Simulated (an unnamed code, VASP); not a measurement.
## Ag in VASP and in the unnamed code

File INCAR:

```
SYSTEM = Ag
PREC     = Accurate       ! precision mode
ENCUT    = 600            ! plane-wave cutoff, eV
EDIFF    = 1E-6           ! SCF threshold, eV
ISMEAR   = 0              ! smearing method
SIGMA    = 0.1            ! smearing width, eV
LREAL    = .False.        ! projectors in reciprocal space
LASPH    = .True.         ! aspherical terms in the spheres
NELM     = 100            ! most SCF steps
ALGO     = Normal         ! electronic algorithm
ISIF     = 3              ! what is computed and relaxed
LWAVE    = .False.        ! write WAVECAR
LCHARG   = .False.        ! write CHGCAR
GGA      = PE             ! functional
IBRION   = 2              ! ionic algorithm
NSW      = 80             ! ionic steps
EDIFFG   = -0.05          ! ionic threshold
```

The input KPOINTS:

```
regular mesh
0
Gamma
  10 10 10
  0 0 0
```

POSCAR

```
Ag
1.0
   -1.5724894136      1.5724894136      1.4702072501
    1.5724894136     -1.5724894136      1.4702072501
    1.5724894136      1.5724894136     -1.4702072501
Ag
1
Direct
    0.0000000000      0.0000000000      0.0000000000
```

Input for the unnamed code:

```yaml
crystal:
  lattice:
    - [-1.5724894136, 1.5724894136, 1.4702072501]
    - [1.5724894136, -1.5724894136, 1.4702072501]
    - [1.5724894136, 1.5724894136, -1.4702072501]
  atoms:
    - { symbol: Ag, position: [0.0, 0.0, 0.0] }
basis:
  ecutwfc: 420
kpoints:
  mp_grid: { grid: [10, 10, 10] }
hamiltonian:
  xc: pbe
scf:
  occupations: { method: gaussian, width: 0.1 }
output:
  forces: true
  stress: true
  eigenvalues: true
relax:
  adjacent_minimum: "off"
  f_tol: 0.05
  max_steps: 60
  cell: { stress_tol: 0.5 }
```

Alike in both runs: task relaxation of cell and atoms; functional PBE; k mesh 10 × 10 × 10; occupations gaussian, width 0.1 eV; no spin polarisation.

|  | VASP | unnamed code |
| --- | --- | --- |
| version | VASP 6.6.1 | unnamed code |
| potentials or method | VASP PAW PBE potentials, release 64 (Ag) | scalar-relativistic, plane waves, PAW |
| plane-wave cutoff (eV) | 600 | 420 |
| valence electrons in the cell | 11 | 19 |

|  | VASP | unnamed code | unnamed code less VASP |
| --- | --- | --- | --- |
| gap on the k mesh at the Fermi level, each at its own relaxed structure (eV) | none | none | - |
| relaxed volume (Å³/atom) | 18.01 | 18.07 | +0.059 |
| relaxed cell length with the largest relative difference (Å) | 2.868 | 2.872 | +0.0046 |
| energy change over the relaxation (meV/atom) | -297 | -304 | -6.8 |

A gap of «none» marks a metal or a gap that the smearing closes. The two sets of potentials don't hold the same shells in valence.

Caveats: the volume moved by over 15 % (VASP).

How long it took:

- unnamed code: 7.9 s of wall time on 1 thread (processor not recorded), started by `dft run input.yaml --threads 1 --pin off --max-ram 1331MiB --backend cpu --events-out ev --progress --plain --runs-dir out`.

Each run was timed once on a shared host, so it is rough. The unnamed code's time covers its whole relaxation, of 5 steps. The unnamed code was a development build.
